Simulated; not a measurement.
# HfOs: LDA, GGA and meta-GGA on one cell

How much do pressure and electronic structure of HfOs hang on the functional? The cell is held and solved under LDA, PBEsol, r²SCAN. Some runs scale the volume too.

Program: an electronic-structure code. Level of theory: DFT, scalar-relativistic, functionals as named in each step. These are calculated values, not measurements.

**1. The starting structure**

Symmetry: Pm-3m, No. 221, cubic system. Conventional cell: a = 3.239 Å, b = 3.239 Å, c = 3.239 Å, α = 90.00°, β = 90.00°, γ = 90.00°. Hf (site symmetry m-3m) is surrounded by 8 Os at 2.81 Å. Os (site symmetry m-3m) is surrounded by 8 Hf at 2.81 Å.

Structure file:

```cif
data_structure
_symmetry_space_group_name_H-M 'Pm-3m'
_symmetry_Int_Tables_number 221
_cell_length_a 3.2390
_cell_length_b 3.2390
_cell_length_c 3.2390
_cell_angle_alpha 90.000
_cell_angle_beta 90.000
_cell_angle_gamma 90.000
_cell_volume 33.98
loop_
_atom_site_label
_atom_site_type_symbol
_atom_site_symmetry_multiplicity
_atom_site_Wyckoff_symbol
_atom_site_fract_x
_atom_site_fract_y
_atom_site_fract_z
_atom_site_occupancy
Hf1 Hf 1 a 0.00000 0.00000 0.00000 1
Os1 Os 1 b 0.50000 0.50000 0.50000 1
```

The file gives the conventional cell by its symmetry; the runs use the cell typed in the input.

Atoms are numbered in the order of the input: Hf1, Os2.

**2. LDA, LAPW**

The input, input.yaml:

```yaml
crystal:
  lattice:
    - [3.239, 0.0, 0.0]
    - [0.0, 3.239, 0.0]
    - [0.0, 0.0, 3.239]
  atoms:
    - { symbol: Hf, position: [0.0, 0.0, 0.0] }
    - { symbol: Os, position: [0.5, 0.5, 0.5] }
kpoints:
  mp_grid: { grid: [13, 13, 13] }
  band_path:
    path:
      - [0.0, 0.0, 0.0]
      - [0.0, 0.5, 0.0]
      - [0.5, 0.5, 0.0]
      - [0.0, 0.0, 0.0]
      - [0.5, 0.5, 0.5]
      - [0.0, 0.5, 0.0]
      - [0.5, 0.5, 0.5]
      - [0.5, 0.5, 0.0]
    npoints: 5
scf:
  occupations: { method: fermi_dirac, width: 0.08 }
hamiltonian:
  xc: lda
  pseudopotentials: { kind: all_electron, lapw: { basis_error: 0.0005 } }
output:
  forces: true
  stress: true
  eigenvalues: true
```

**3. LDA, PAW**

Changes to input.yaml since step 2:

```diff
@@ -25,3 +25,3 @@
   xc: lda
-  pseudopotentials: { kind: all_electron, lapw: { basis_error: 0.0005 } }
+  pseudopotentials: { kind: paw }
 output:
@@ -30 +30,2 @@
   eigenvalues: true
+  efg: { contact_densities: true }
```

**4. LDA, LAPW, volume × 1.04**

The input, input.yaml:

```yaml
crystal:
  lattice:
    - [3.281623309, 0.0, 0.0]
    - [0.0, 3.281623309, 0.0]
    - [0.0, 0.0, 3.281623309]
  atoms:
    - { symbol: Hf, position: [0.0, 0.0, 0.0] }
    - { symbol: Os, position: [0.5, 0.5, 0.5] }
kpoints:
  mp_grid: { grid: [13, 13, 13] }
scf:
  occupations: { method: fermi_dirac, width: 0.08 }
hamiltonian:
  xc: lda
  pseudopotentials: { kind: all_electron, lapw: { basis_error: 0.0005 } }
output:
  forces: true
  stress: true
  eigenvalues: true
```

**5. LDA, PAW, volume × 1.04**

Changes to input.yaml since step 4:

```diff
@@ -14,3 +14,3 @@
   xc: lda
-  pseudopotentials: { kind: all_electron, lapw: { basis_error: 0.0005 } }
+  pseudopotentials: { kind: paw }
 output:
@@ -19 +19,2 @@
   eigenvalues: true
+  efg: { contact_densities: true }
```

**6. PBEsol, LAPW**

The input, input.yaml:

```yaml
crystal:
  lattice:
    - [3.239, 0.0, 0.0]
    - [0.0, 3.239, 0.0]
    - [0.0, 0.0, 3.239]
  atoms:
    - { symbol: Hf, position: [0.0, 0.0, 0.0] }
    - { symbol: Os, position: [0.5, 0.5, 0.5] }
kpoints:
  mp_grid: { grid: [13, 13, 13] }
  band_path:
    path:
      - [0.0, 0.0, 0.0]
      - [0.0, 0.5, 0.0]
      - [0.5, 0.5, 0.0]
      - [0.0, 0.0, 0.0]
      - [0.5, 0.5, 0.5]
      - [0.0, 0.5, 0.0]
      - [0.5, 0.5, 0.5]
      - [0.5, 0.5, 0.0]
    npoints: 5
scf:
  occupations: { method: fermi_dirac, width: 0.08 }
hamiltonian:
  xc: pbesol
  pseudopotentials: { kind: all_electron, lapw: { basis_error: 0.0005 } }
output:
  forces: true
  stress: true
  eigenvalues: true
```

**7. PBEsol, PAW**

Changes to input.yaml since step 6:

```diff
@@ -25,3 +25,3 @@
   xc: pbesol
-  pseudopotentials: { kind: all_electron, lapw: { basis_error: 0.0005 } }
+  pseudopotentials: { kind: paw }
 output:
@@ -30 +30,2 @@
   eigenvalues: true
+  efg: { contact_densities: true }
```

**8. r²SCAN, LAPW**

Changes to input.yaml since step 7:

```diff
@@ -24,4 +24,4 @@
 hamiltonian:
-  xc: pbesol
-  pseudopotentials: { kind: paw }
+  xc: r2scan
+  pseudopotentials: { kind: all_electron, lapw: { basis_error: 0.0005 } }
 output:
@@ -30,2 +30 @@
   eigenvalues: true
-  efg: { contact_densities: true }
```

**9. r²SCAN, PAW**

Changes to input.yaml since step 8:

```diff
@@ -25,3 +25,3 @@
   xc: r2scan
-  pseudopotentials: { kind: all_electron, lapw: { basis_error: 0.0005 } }
+  pseudopotentials: { kind: paw }
 output:
@@ -30 +30,2 @@
   eigenvalues: true
+  efg: { contact_densities: true }
```

(Steps that only read results are left out.)

**Question.** What will these runs give? Wanted: pressure, LDA; pressure, PBEsol; pressure, r²SCAN; pressure, LDA, LAPW, volume × 1.04.

As calculated:

```
                          quantity       value
              pressure, LDA (LAPW)   -8.42 GPa
           pressure, PBEsol (LAPW)   -3.17 GPa
           pressure, r²SCAN (LAPW)    1.19 GPa
pressure, LDA, LAPW, volume × 1.04  -16.17 GPa
```

LAPW pressures run LDA (-8.4 GPa) < PBEsol (-3.2 GPa) < r²SCAN (1.2 GPa); a lower pressure means a smaller equilibrium volume. Over the pairs set side by side here (LDA, LDA, PBEsol, r²SCAN), PAW stays within 0.05 GPa of LAPW. Spin-orbit coupling is left out, though the cell holds Os; in elements this heavy it can shift bands and gaps by tenths of an eV.

Run times: 8 timed runs behind this (inputs of 2 atoms) took 4.8 to 53 s of wall time each (median 24 s), on one thread (processor not recorded). The program was a development build.
